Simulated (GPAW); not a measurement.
Runs of GPAW 26.7.0 on ZrS. Symmetry: Fm-3m, No. 225, cubic system. Conventional cell: a = 5.250 Å, b = 5.250 Å, c = 5.250 Å, α = 90.00°, β = 90.00°, γ = 90.00°. Around Zr (site symmetry m-3m) lie 6 S at 2.62 Å. Around S (site symmetry m-3m) lie 6 Zr at 2.62 Å. 

| task | level | potentials or basis | spin | cell | k mesh | band path | band points | eigensolver | optimizer | fmax | mesh quality | gap on the mesh (eV) | pressure (GPa) | relaxed volume (Å³/atom) |
| --- | --- | --- | --- | --- | --- | --- | --- | --- | --- | --- | --- | --- | --- | --- |
| band structure | RPBE | the program's PAW data sets (release 1.2.1) made for this functional, pw | off | as given | 9 × 9 × 9 | GXWKGLUWLK,UX | 100 | - | - | - | not flagged | - | 0.3 | - |
| band structure | BLYP | PAW data sets generated in the run's folder for this functional, pw | off | as given | 9 × 9 × 9 | GXWKGLUWLK,UX | 60 | davidson | - | - | not flagged | - | 4.5 | - |
| relaxation of cell and atoms | PBEsol | PAW data sets generated in the run's folder for this functional, pw | off | relaxed to 2 GPa | 9 × 9 × 9 | - | - | - | BFGS | 0.05 eV/Å | not flagged | none | 2.0 | - |
| band structure | revPBE | the program's PAW data sets (release 1.2.1) made for this functional, pw | off | as given | 9 × 9 × 9 | GXWKGLUWLK,UX | 60 | - | - | - | not flagged | - | (b) | - |
| relaxation of cell and atoms | BLYP | PAW data sets generated in the run's folder for this functional, pw | off | relaxed | 9 × 9 × 9 | - | - | davidson | BFGS | 0.02 eV/Å | not flagged | none | 0.1 | 18.74 |
| band structure | r2SCAN | GPAW PAW data sets (gpaw-data 1.2.1), pw | SOC, no magnetisation | as given | 7 × 7 × 7 | GXWKGLUWLK,UX | 80 | - | - | - | not flagged | - | -2.2 | - |
| single point | LDA | the program's PAW data sets (release 1.2.1) made for this functional, pw | non-collinear, zero start, SOC | as given | 4 × 4 × 4 | - | - | - | - | - | coarse | none | - | - |
| relaxation of cell and atoms | RPBE | the program's PAW data sets (release 1.2.1) made for this functional, pw | off | relaxed to 1 GPa | 9 × 9 × 9 | - | - | - | BFGS | 0.05 eV/Å | not flagged | none | 1.0 | - |
| relaxation of cell and atoms | LDA | the program's PAW data sets (release 1.2.1) made for this functional, pw | off | relaxed | 9 × 9 × 9 | - | - | - | FIRE | 0.02 eV/Å | not flagged | none | -0.1 | 16.82 |
| band structure | PBEsol | PAW data sets generated in the run's folder for this functional, pw | off | as given | 9 × 9 × 9 | GXWKGLUWLK,UX | 80 | - | - | - | not flagged | - | (c) | - |
| band structure | r2SCAN | GPAW PAW data sets (gpaw-data 1.2.1), pw | off | as given | 9 × 9 × 9 | GXWKGLUWLK,UX | 100 | - | - | - | not flagged | - | (a) | - |
| relaxation of cell and atoms | revPBE | the program's PAW data sets (release 1.2.1) made for this functional, pw | off | relaxed | 9 × 9 × 9 | - | - | - | BFGS | 0.02 eV/Å | not flagged | none | 0.0 | 18.03 |

Alike in all rows: cutoff (eV) 600; smearing fermi-dirac 0.05 eV.

Question: Estimate the missing entries.

Answer: (a) -2.3; (b) -0.4; (c) -7.0.

Caveats: some runs use coarse meshes; the real-space grid changes only in steps as the cell moves (some runs); this program's spin-orbit splittings come out too wide for heavy elements (some runs); the PAW data sets were made with another functional, which shifts forces and pressure a little (some runs); spin-orbit coupling was added after a scalar SCF, so levels and gaps hold it while energy, forces, pressure and moments don't (some runs).

A k mesh can miss the band edges, and rows without SOC leave out spin-orbit coupling on Zr.

A gap of «none» marks a metal or a gap under the smearing width.

Runs at the PBE level aren't shown here.

Run times: 12 timed runs behind this (inputs of 2 atoms) took 32 s to 5.2 min of wall time each (median 44 s), on 1 to 4 threads or MPI ranks of Arm Neoverse N1 or Arm Neoverse V2. Among them: revPBE band structure, 32 s on one thread; BLYP band structure, 36 s on one thread; PBEsol band structure, 41 s on one thread; RPBE band structure, 44 s on one thread; LDA cell relaxation, 1.9 min on one thread; LDA single point with spin-orbit coupling, 5.2 min on 4 MPI ranks. This isn't a like-for-like benchmark. The hosts were shared with other jobs, which can slow a run.
